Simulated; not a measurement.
Crystal: EuAl4.

```xyz
5
Lattice="-2.1679 2.1679 5.5960 2.1679 -2.1679 5.5960 2.1679 2.1679 -5.5960" Properties=species:S:1:pos:R:3 pbc="T T T"
Eu    0.0000    0.0000    0.0000
Al    0.0000    0.0000    4.3176
Al    0.0000    0.0000    6.8743
Al    2.1679    0.0000    2.7980
Al    0.0000    2.1679    2.7980
```

The cell is a database's computed one.

Base run:

```yaml
Program: an electronic-structure code
Functional: PBE
Potentials_or_basis: built-in PAW
Cutoff: "420 eV (not typed: the program's choice for these potentials)"
k_mesh: 9 × 9 × 9
Occupations: fermi-dirac, width 0.05 eV
Spin: collinear spin, ferromagnetic start
Starting_moments: "[7.0, 0.0, 0.0, 0.0, 0.0] μB"
```

Its results: band gap on the k mesh none (metal or under the smearing width); pressure 0.3 GPa; largest force 0.114 eV/Å.

Question: The run is repeated on the same cell with these changes: spin from collinear spin, ferromagnetic start to no spin polarisation. What comes out?

Answer: Band gap on the k mesh none (metal or under the smearing width); pressure -2.2 GPa; largest force 0.275 eV/Å.

Caveats: without U or exact exchange the f levels are misplaced, which can close gaps and shift moments and volumes; spin-orbit coupling is left out, which moves the levels of the heavy elements (some runs).

Time and hardware: of two timed runs behind this (PBE single point; inputs of 5 atoms), the shorter took 9.2 s of wall time and the longer 22 s, on 2 threads of Arm Neoverse V1. Launch command: `dft run input.yaml --threads 2 --pin off --max-ram 5632MiB --backend cpu --events-out ev --progress --plain --runs-dir out`. The hosts were shared with other jobs. The program was a development build.
